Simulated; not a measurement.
## SrMg (P-6m2), a vibration from a frozen displacement

Theory: DFT LDA, scalar-relativistic, plane waves, PAW. Settings: plane waves to 420 eV, k-mesh 15×15×10 (Γ-centred), Gaussian smearing 0.15 eV. No spin polarisation. Energies are free energies at this smearing, counted from the undisturbed cell; pressure is positive in compression.

Reference structure (as given, not relaxed at this level; it stands at -1.5 GPa, and it needn't be the usual structure):

```
Sr Mg
1.0
     4.05167    0.00000    0.00000
    -2.02584    3.50885    0.00000
     0.00000    0.00000    5.58938
Sr Mg
1 1
Direct
  0.00000 0.00000 0.00000
  0.66667 0.33333 0.50000
```

Every Sr atom is moved by x along the Cartesian unit vector (-0.500, -0.866, 0.000); the cell and all other atoms stay fixed. The cell's volume is 79.46 Å³; the moved atoms weigh 87.620 u together and the others 24.305 u. Some rows repeat others by symmetry and weren't run.

```
  x (Å)  ΔE (meV/cell) total force on the moved atoms along the move (eV/Å) pressure (GPa)
-0.1000           3.93                                                0.0784         -1.4671
-0.0875           3.01                                                0.0687         -1.4702
-0.0750           2.21                                                0.0589         -1.4729
-0.0500           0.98                                                0.0393         -1.4770
-0.0250           0.25                                                0.0196         -1.4795
 0.0000           0.00                                                0.0000         -1.4803
 0.0250           0.25                                               -0.0196         -1.4795
 0.0500           0.98                                               -0.0393         -1.4770
 0.0750           2.21                                               -0.0589         -1.4729
 0.0875           3.01                                               -0.0687         -1.4702
 0.1000           3.93                                               -0.0784         -1.4671
```

**Question.** What frequency belongs to this motion?

**Answer.** The force constant is k = −dF/dx = 0.786 eV/Å², from the parabola through x = -0.0250, 0 and 0.0250. In every cell the moved atoms swing against the rest, so the mass is μ = m₁m₂/(m₁ + m₂) = 19.027 u, and ν̃ = 521.5 cm⁻¹ × √(|k|/μ) = 106 cm⁻¹, at this cell's pressure of -1.5 GPa. To first order in x, and within 1 %, the force on every atom lies along the move and, within each of the two groups, in proportion to the atom's mass, so this is itself a mode at the zone centre of this cell.

**Question.** How far does the harmonic law reach?

**Answer.** At x = -0.100 Å, kx²/2 = 3.93 meV against the computed 3.93 meV (-0.1 %): the well is still close to harmonic there.

In a metal these slopes depend on the k mesh and the smearing.

Time and hardware: 6 of the runs behind this (LDA single point; inputs of 2 atoms) took 3.7 to 17 s of wall time each (median 15 s), on one thread (processor not recorded). The program was a development build.
